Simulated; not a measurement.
The calculation used DFT PBE, scalar-relativistic, plane waves, PAW. Settings: cutoff 420 eV, Γ-centred meshes spaced at most about 0.3 Å⁻¹, and about 0.25 Å⁻¹ or finer for metals (2π included), Gaussian smearing. No spin polarisation.

All energies are static (0 K, no zero-point motion).

Problem. Order these relaxed structures of SiTe2 by energy, lowest first, with the energy over the lowest of them.
A.

```
CELL_PARAMETERS angstrom
-1.86618 1.86618 11.58094
1.86618 -1.86618 11.58094
1.86618 1.86618 -11.58094
ATOMIC_POSITIONS crystal
Si 0.00000 0.00000 0.00000
Si 0.75000 0.25000 0.50000
Te 0.43134 0.43134 0.00000
Te 0.18134 0.68134 0.50000
Te 0.31866 0.81866 0.50000
Te 0.56866 0.56866 0.00000
```

B.

```
CELL_PARAMETERS angstrom
7.20227 0.00000 0.00000
0.00000 7.20227 0.00000
0.00000 0.00000 4.57608
ATOMIC_POSITIONS crystal
Si 0.00000 0.00000 0.26021
Si 0.00000 0.00000 0.73979
Te 0.22538 0.50000 0.50000
Te 0.77462 0.50000 0.50000
Te 0.50000 0.22538 0.50000
Te 0.50000 0.77462 0.50000
```

Solution. A (0 meV/atom), B (310 meV/atom). Forms: A I4_1/amd; B P4/mmm. Counting Te atoms around Si (those within 1.25 times the shortest such distance or 1.15 times the sum of covalent radii; the shortest distance is added where it is long for a bond): A has Si 8 from 3.1 Å; B has Si 8 from 4.1 Å. B holds Si–Si chains (shortest 2.19 Å) and Te–Te units of three or more atoms (shortest 2.80 Å); in A the shortest Si–Si distance is 3.73 Å and the shortest Te–Te distance is 3.18 Å, near bonding range too. Both come from invented guesses. The lowest form computed isn't among them: it has the cadmium iodide type, space group P-3m1 (No. 164), 30.4 Å³/atom, is reached from a Materials Project cell and lies 0.38 eV/atom below the best shown. Even the lowest of the cells shown lies +0.42 eV/atom against the elements.

No dispersion correction is applied, so the spacing and binding between layers, chains or molecules are poorly described (P4/mmm), and this can change margins and order among such cells. Spin–orbit coupling, which can matter for Te, is left out. Cells relaxed within their symmetry can be saddle points. Some structure types and database cells were kept out of the candidates from the start, so a known form may be missing.
